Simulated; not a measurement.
TePtSe under changes of volume

One of the cells (23.550 Å³/atom); the others are scaled copies at fixed shape and fractional positions:

```
CELL_PARAMETERS angstrom
3.90767 0.00000 0.00000
-1.95383 3.38414 0.00000
0.00000 0.00000 5.34241
ATOMIC_POSITIONS crystal
Pt 0.33333 0.66667 0.99249
Te 0.00000 0.00000 0.25261
Se 0.66667 0.33333 0.75490
```

The cell comes from a database or a generator and needn't be the stable form of this composition.

- Program: an electronic-structure code
- Functional: PBEsol
- Potentials or basis: all-electron LAPW, scalar-relativistic
- Cutoff: 295 eV (chosen from the basis error)
- Basis error allowed: 0.001 eV/atom
- k mesh: 8 × 8 × 5
- Occupations: fermi-dirac, width 0.05 eV
- Spin: no spin polarisation

| volume (Å³/atom) | energy over the lowest point (meV/atom) | pressure (GPa) | largest force (eV/Å) |
| --- | --- | --- | --- |
| 22.137 | 13.43 | 5.0 | 0.837 |
| 22.608 | 2.87 | 2.2 | 0.530 |
| 23.079 | 0.00 | -0.2 | 0.250 |
| 23.550 | 3.94 | -2.4 | 0.108 |
| 24.021 | 13.91 | -4.3 | 0.285 |
| 24.492 | 29.21 | -6.0 | 0.454 |
| 24.962 | ? | ? | ? |

What does the run at 24.962 Å³/atom give?

Energy over the lowest point 49.22 meV/atom; pressure -7.5 GPa; largest force 0.649 eV/Å.

Worked out: A Birch-Murnaghan fit of order 3 (a polynomial in V^(-2/3)) to the other rows has its minimum at 23.03 Å³/atom with B0 = V·E''(V) = 114 GPa and B' = 5.0 at fixed shape and positions, which overstates the stiffness. It gives 49.18 meV/atom at 24.962 Å³/atom, against the run's 49.22, and -dE/dV = -7.5 GPa, against -7.5.

Energies are extrapolated to zero smearing.

Time and hardware: 7 timed runs behind this (PBEsol single point; inputs of 3 atoms) needed 38 to 39 s of wall time each (median 39 s), on 2 threads of Arm Neoverse V1. Launch command: `dft run input.yaml --threads 2 --pin off --max-ram 8192MiB --backend cpu --events-out ev --progress --plain --runs-dir out`. The hosts were shared, so the times are rough. The program was a development build.
